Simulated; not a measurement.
## Two structures of Zr3Si under several functionals

Plane-wave DFT with scalar-relativistic PAW potentials (420 eV, r2SCAN 500 eV). Each structure was relaxed within its symmetry at each level.
A. P6_3/mmc, 8 atoms in the computed cell, a = 6.096 Å, c = 4.964 Å; sites (symmetry × multiplicity) Zr mm2 × 6, Si -6m2 × 2
B. Pm-3m, 4 atoms in the computed cell, a = 4.308 Å; sites (symmetry × multiplicity) Zr 4/mm.m × 3, Si m-3m × 1
(cells at PBE)

Task: Does the choice of functional change which is lower?

Result:
```csv
level,E(B) − E(A) (meV/atom),V(A) (Å³/atom),V(B) (Å³/atom)
PBE,-4.0,19.97,19.99
r2SCAN,-7.6,19.92,19.95
```

No: wherever the difference exceeds numerical noise B is lower; the difference varies by 4 meV/atom between levels. The margin is a few meV per atom, within the functionals' error and close to that of the meshes, so vibrations or another level could turn it.

Cost: 4 timed runs behind this (inputs of 4 to 8 atoms) took 28 to 92 s of wall time each, on 1 to 2 threads of various AMD EPYC and Intel Xeon processors. The hosts were shared with other jobs. The program was a development build.
